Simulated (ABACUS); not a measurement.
# Gd (P6_3/mmc) in ABACUS: a series of runs, part 2 of 3

ABACUS 3.10.1. Earlier steps stand in the parts before.

## Step 3: Relaxation of cell and atoms, PBE, target pressure 5 GPa, at which the enthalpy is minimised

The input, run_abacus.py:

```python
"""ABACUS run from a structure file: ASE reads it, the script writes STRU, KPT and INPUT."""
import re
import subprocess
import spglib
from ase import Atoms
from ase.io import read
from ase.units import Bohr

atoms = read("Gd.cif")
cell, frac, numbers = spglib.standardize_cell((atoms.cell[:], atoms.get_scaled_positions(), atoms.numbers), to_primitive=True, symprec=1e-4)
atoms = Atoms(numbers=numbers, cell=cell, scaled_positions=frac, pbc=True)  # the primitive cell
atoms = atoms[(-atoms.numbers).argsort(kind="stable")]  # ABACUS lists atoms element by element
pseudo = {'Gd': 'Gd.upf'}
orbital = {}
magmoms = None
kmesh = [6, 6, 4]
params = {
    'suffix': 'Gd',
    'calculation': 'cell-relax',
    'basis_type': 'pw',
    'pseudo_dir': './',
    'symmetry': 1,
    'dft_functional': 'pbe',
    'ecutwfc': 52,
    'pseudo_rcut': 10,
    'nspin': 1,
    'nbands': 15,
    'ks_solver': 'dav',
    'smearing_method': 'fd',
    'smearing_sigma': 0.00367493,
    'scf_thr': 1e-08,
    'scf_nmax': 100,
    'mixing_type': 'broyden',
    'mixing_beta': 0.7,
    'cal_force': 1,
    'cal_stress': 1,
    'relax_nmax': 60,
    'force_thr_ev': 0.02,
    'relax_method': 'cg',
    'out_stru': 1,
    'stress_thr': 0.2,
    'press1': 50,
    'press2': 50,
    'press3': 50,
    'kpar': 4,
}

symbols = atoms.get_chemical_symbols()
elements = list(dict.fromkeys(symbols))
lines = ["ATOMIC_SPECIES"] + [f"{e} {atoms.get_masses()[symbols.index(e)]:.4f} {pseudo[e]}" for e in elements]
if orbital:
    lines += ["", "NUMERICAL_ORBITAL"] + [orbital[e] for e in elements]
lines += ["", "LATTICE_CONSTANT", f"{1 / Bohr:.10f}", "", "LATTICE_VECTORS"]
lines += [" ".join(f"{x:.10f}" for x in v) for v in atoms.cell]
lines += ["", "ATOMIC_POSITIONS", "Direct"]
for e in elements:
    lines += ["", e, "0.0", str(symbols.count(e))]
    for i, p in enumerate(atoms.get_scaled_positions(wrap=False)):
        if symbols[i] == e:
            mag = "" if magmoms is None else " mag " + " ".join(str(x) for x in (magmoms[i] if isinstance(magmoms[i], list) else [magmoms[i]]))
            lines.append(" ".join(f"{x:.10f}" for x in p) + " 1 1 1" + mag)
open("STRU", "w").write("\n".join(lines) + "\n")
open("KPT", "w").write("K_POINTS\n0\nGamma\n%d %d %d 0 0 0\n" % tuple(kmesh))
open("INPUT", "w").write("INPUT_PARAMETERS\n" + "".join(f"{k:<20s}{v}\n" for k, v in params.items()))

done = subprocess.run(['mpirun', '-np', '4', 'abacus'])
if done.returncode:
    raise SystemExit(done.returncode)
log = open("OUT.Gd/running_cell-relax.log").read()
print("final energy (eV):", re.findall(r"FINAL_ETOT_IS (\S+)", log))
```

The input, Gd.cif:

```cif
data_Gd
_cell_length_a 3.63600000
_cell_length_b 3.63600000
_cell_length_c 5.78260000
_cell_angle_alpha 90.00000000
_cell_angle_beta 90.00000000
_cell_angle_gamma 120.00000000
_space_group_name_H-M_alt 'P6_3/mmc'
_space_group_name_Hall '-P 6c 2c'
_space_group_IT_number 194
loop_
_space_group_symop_operation_xyz
'x,y,z'
'-x,-y,-z'
'x-y,x,z+1/2'
'-x+y,-x,-z+1/2'
'-y,x-y,z'
'y,-x+y,-z'
'-x,-y,z+1/2'
'x,y,-z+1/2'
'-x+y,-x,z'
'x-y,x,-z'
'y,-x+y,z+1/2'
'-y,x-y,-z+1/2'
'-y,-x,-z+1/2'
'y,x,z+1/2'
'-x,-x+y,-z'
'x,x-y,z'
'-x+y,y,-z+1/2'
'x-y,-y,z+1/2'
'y,x,-z'
'-y,-x,z'
'x,x-y,-z+1/2'
'-x,-x+y,z+1/2'
'x-y,-y,-z'
'-x+y,y,z'
loop_
_atom_site_label
_atom_site_type_symbol
_atom_site_symmetry_multiplicity
_atom_site_Wyckoff_symbol
_atom_site_fract_x
_atom_site_fract_y
_atom_site_fract_z
_atom_site_occupancy
Gd1 Gd 2 c 0.6666666667 0.3333333333 0.7500000000 1
```

Potentials or basis: PseudoDojo NC SR 0.4.1 PBE standard, lanthanides 3+ (f in core), plane waves.

Command:

```
$ OMP_NUM_THREADS=1 python run_abacus.py > log
```

running log:

```text
ABACUS v3.10.1

               Atomic-orbital Based Ab-initio Computation at UStc

 ------------------------------------------------------------------------------------

 READING GENERAL INFORMATION
                           global_out_dir = OUT.Gd/
                           global_in_card = INPUT
                               pseudo_dir = ./
                              orbital_dir =
                                    DSIZE = 4
                                    GSIZE = 1

 READING UNITCELL INFORMATION
                                    ntype = 1
                  lattice constant (Bohr) = 1.88973
              lattice constant (Angstrom) = 1

 READING ATOM TYPE 1
                               atom label = Gd
                      L=0, number of zeta = 1
                      L=1, number of zeta = 1
                      L=2, number of zeta = 1
             number of atom for this type = 2

                        TOTAL ATOM NUMBER = 2
DIRECT COORDINATES
    atom                   x                   y                   z     mag                  vx                  vy                  vz
taud_Gd1            0.6666666667        0.3333333333        0.7500000000  0.0000        0.0000000000        0.0000000000        0.0000000000
taud_Gd2            0.3333333333        0.6666666667        0.2500000000  0.0000        0.0000000000        0.0000000000        0.0000000000

                          Volume (Bohr^3) = 446.785
                             Volume (A^3) = 66.2066

 Lattice vectors: (Cartesian coordinate: in unit of a_0)
               +3.636                  +0                  +0
               -1.818            +3.14887                  +0
                   +0                  +0             +5.7826
 Reciprocal vectors: (Cartesian coordinate: in unit of 2 pi/a_0)
            +0.275028           +0.158787                  -0
                   -0           +0.317574                  -0
                   +0                  -0           +0.172933
 The esolver type has been set to : ksdft_pw

                PAO radial cut off (Bohr) = 10

 Read in pseudopotential file is Gd.upf
                     pseudopotential type = NC
          exchange-correlation functional = PBE
                 nonlocal core correction = 1
                        valence electrons = 11
                                     lmax = 3
                           number of zeta = 4
                     number of projectors = 7
                           L of projector = 0
                           L of projector = 0
                           L of projector = 1
                           L of projector = 1
                           L of projector = 2
                           L of projector = 2
                           L of projector = 3
     initial pseudo atomic orbital number = 20

 SETUP THE ELECTRONS NUMBER
            electron number of element Gd = 11
      total electron number of element Gd = 22
            AUTOSET number of electrons:  = 22
                           occupied bands = 11
                                   NBANDS = 15
                                   NLOCAL = 18

%%%%%%%%%%%%%%%%%%%%%%%%%%%%%%%%%%%%%%%%%%%%%%%%%%%%%%%%%%%%%%%%%%%%%%%%%%%%%%%%%%%%%%%%%%%%%%%%%%%%%%%%%%
 Warning: the number of valence electrons in pseudopotential > 10 for Gd: [Xe] 4f7 5d1 6s2
 Pseudopotentials with additional electrons can yield (more) accurate outcomes, but may be less efficient.
 If you're confident that your chosen pseudopotential is appropriate, you can safely ignore this warning.
%%%%%%%%%%%%%%%%%%%%%%%%%%%%%%%%%%%%%%%%%%%%%%%%%%%%%%%%%%%%%%%%%%%%%%%%%%%%%%%%%%%%%%%%%%%%%%%%%%%%%%%%%%

 SETUP THE PLANE WAVE BASIS
 energy cutoff for charge/potential (unit:Ry) = 208
            fft grid for charge/potential = [ 32, 32, 54 ]
                        fft grid division = [ 1, 1, 1 ]
        big fft grid for charge/potential = [ 32, 32, 54 ]
                                     nbxx = 55296
                                     nrxx = 55296

 SETUP PLANE WAVES FOR CHARGE/POTENTIAL
                    number of plane waves = 22623
                         number of sticks = 673

 PARALLEL PW FOR CHARGE/POTENTIAL
     PROC   COLUMNS(POT)             PW
        1            673          22623
 --------------- sum -------------------
        1            673          22623
                            number of |g| = 1124
                                  max |g| = 18.8122
                                  min |g| = 0

----------- Double Check Mixing Parameters Begin ------------
mixing_type: broyden
mixing_beta: 0.7
mixing_gg0: 1
mixing_gg0_min: 0.1
mixing_ndim: 8
----------- Double Check Mixing Parameters End ------------

 LATTICE VECTORS: (CARTESIAN COORDINATE: IN UNIT OF A0)
               +3.636                  +0                  +0
               -1.818            +3.14887                  +0
                   +0                  +0             +5.7826
                       right hand lattice = 1
                                   NORM_A = 3.636
                                   NORM_B = 3.636
                                   NORM_C = 5.7826
                           ALPHA (DEGREE) = 90
                           BETA  (DEGREE) = 90
                           GAMMA (DEGREE) = 120

 The lattice vectors have been changed (STRU_SIMPLE.cif)

(for optimal symmetric configuration:)
                             BRAVAIS TYPE = 4
                     BRAVAIS LATTICE NAME = 04. Hexagonal cell
                                    ibrav = 4
                                    IBRAV = 4
                                  BRAVAIS = HEXAGONAL CELL
                       LATTICE CONSTANT A = 3.636
                                C/A RATIO = 1.59037
Original cell was already a primitive cell.
                        ROTATION MATRICES = 24
              PURE POINT GROUP OPERATIONS = 12
                   SPACE GROUP OPERATIONS = 24
                                       C2 = 3
                                       C3 = 2
                                       C4 = 0
                                       C6 = 0
                                       S1 = 3
                                       S3 = 0
                                       S4 = 0
                                       S6 = 2
                              POINT GROUP = D_3d
                                       C2 = 7
                                       C3 = 2
                                       C4 = 0
                                       C6 = 2
                                       S1 = 7
                                       S3 = 2
                                       S4 = 0
                                       S6 = 2
               POINT GROUP IN SPACE GROUP = D_6h

 SETUP K-POINTS
                                    nspin = 1
                   Input type of k points = Monkhorst-Pack(Gamma)
                                   nkstot = 144
                       right hand lattice = 1
(for reciprocal lattice: )
                             BRAVAIS TYPE = 4
                     BRAVAIS LATTICE NAME = 04. Hexagonal cell
                                    ibrav = 4
                       right hand lattice = 1
(for k-lattice: )
                             BRAVAIS TYPE = 4
                     BRAVAIS LATTICE NAME = 04. Hexagonal cell
                                    ibrav = 4
                       right hand lattice = 1
                        ROTATION MATRICES = 24
                               nkstot_ibz = 21
K-POINTS REDUCTION ACCORDING TO SYMMETRY
     IBZ    DIRECT_X    DIRECT_Y    DIRECT_Z  WEIGHT  ibz2bz
       1  0.00000000  0.00000000  0.00000000  0.0069       0
       2 -0.16666667  0.16666667  0.00000000  0.0417       1
       3 -0.33333333  0.33333333  0.00000000  0.0417       2
       4  0.50000000  0.50000000  0.00000000  0.0208       3
       5 -0.16666667  0.33333333  0.00000000  0.0417       7
       6  0.50000000  0.33333333  0.00000000  0.0833       8
[... 13 lines left out ...]
      20  0.50000000  0.33333333  0.50000000  0.0833      80
      21  0.33333333  0.33333333  0.50000000  0.0139      86

                               nkstot now = 21
[... K-POINTS DIRECT COORDINATES: 21 rows ...]

           k-point number in this process = 6
       minimum distributed K point number = 5
[... stars of the k points ...]

[... K-POINTS CARTESIAN COORDINATES: 6 rows ...]

[... K-POINTS DIRECT COORDINATES: 6 rows ...]

 SETUP PLANE WAVES FOR WAVE FUNCTIONS
     energy cutoff for wavefunc (unit:Ry) = 52
              fft grid for wave functions = [ 32, 32, 54 ]
                    number of plane waves = 4031
                         number of sticks = 211

 PARALLEL PW FOR WAVE FUNCTIONS
     PROC   COLUMNS(POT)             PW
        1            211           4031
 --------------- sum -------------------
        1            211           4031

 SETUP NONLOCAL PSEUDOPOTENTIALS IN PLANE WAVE BASIS
 Gd non-local projectors:
 projector 1 L=0
 projector 2 L=0
 projector 3 L=1
 projector 4 L=1
 projector 5 L=2
 projector 6 L=2
 projector 7 L=3
      TOTAL NUMBER OF NONLOCAL PROJECTORS = 50

 Init Non-Local PseudoPotential table :
 Init Non-Local-Pseudopotential done.

                                     npwx = 2835

 Make real space PAO into reciprocal space.
       max mesh points in Pseudopotential = 1001
     dq(describe PAO in reciprocal space) = 0.01
                                    max q = 1450

 number of pseudo atomic orbitals for Gd is 4
WARNING: norm of atomic wavefunction # 3 of atomic type Gd is 0.999494, renormalized
WARNING: norm of atomic wavefunction # 4 of atomic type Gd is 0.999103, renormalized

 -------------------------------------------
 STEP OF RELAXATION : 1
 -------------------------------------------
                                 init_chg = atomic

 PW ALGORITHM --------------- ION=   1  ELEC=   1--------------------------------
 Notice: Threshold on eigenvalues was too large.
 hsover_error=0.22 > DRHO=0.00736359
 Origin diag ethr = 0.01
 New diag ethr = 3.34709e-05
[... 942 lines left out ...]
 Largest gradient in stress is 0.117791 kbar.
 Threshold is 0.200000 kbar.

 Relaxation is converged!

 --------------------------------------------
 !FINAL_ETOT_IS -2264.1981891380996785 eV
 --------------------------------------------
```

Wall time 14 s (4 MPI ranks of Intel Xeon 6975P-C (Granite Rapids), shared host); peak memory 0.36 GiB.

Results:

- Free energy: -2264.1982 eV
- Band gap on the k mesh: none (metal or under the smearing width)

Caveat: the local potential of these files has a noisy tail that shifts the pressure, which isn't listed; the 4f electrons are frozen in the core as for a trivalent ion, so they carry no moment and show no levels; the run has no spin polarisation.

## Step 4: Relaxation of cell and atoms, PBE, target pressure 10 GPa, at which the enthalpy is minimised

Changes to run_abacus.py since step 3:

```diff
@@ -41,5 +41,5 @@
     'stress_thr': 0.2,
-    'press1': 50,
-    'press2': 50,
-    'press3': 50,
+    'press1': 100,
+    'press2': 100,
+    'press3': 100,
     'kpar': 4,
```

Gd.cif is that of step 3.

Command:

```
$ OMP_NUM_THREADS=1 python run_abacus.py > log
```

Run time: 14 s. Hardware: 4 MPI ranks of Intel Xeon 6975P-C (Granite Rapids), shared host; peak memory 0.36 GiB.

The run converged. Its results:

```
Free energy            : -2263.9913 eV
Band gap on the k mesh : none (metal or under the smearing width)
```

Levels at points of the mesh, in eV from the Fermi level:
| k point | band 7 | band 8 | band 9 | band 10 | band 11 | band 12 | band 13 | band 14 | band 15 |
| --- | --- | --- | --- | --- | --- | --- | --- | --- | --- |
| (0.00, 0.00, 0.00) | -20.94 | -20.92 | -4.96 | -2.48 | 1.82 | 1.82 | 1.90 | 2.27 | 2.63 |
| (0.50, 0.50, 0.00) | -21.27 | -21.11 | -1.99 | -1.85 | -1.48 | 0.98 | 1.54 | 1.77 | 2.53 |
| (0.00, 0.00, 0.50) | -21.04 | -21.04 | -3.20 | -3.20 | 0.91 | 0.91 | 1.75 | 1.75 | 1.75 |
| (0.50, 0.50, 0.50) | -21.28 | -21.28 | -2.29 | -2.29 | -0.35 | -0.35 | 2.78 | 2.78 | 3.44 |

Caveat: the local potential of these files has a noisy tail that shifts the pressure, which isn't listed; the 4f electrons are frozen in the core as for a trivalent ion, so they carry no moment and show no levels; the run has no spin polarisation. Spin polarisation is off, so any magnetic state and its effect on volume and gap are missing.

(Part 2 of 3 ends here.)
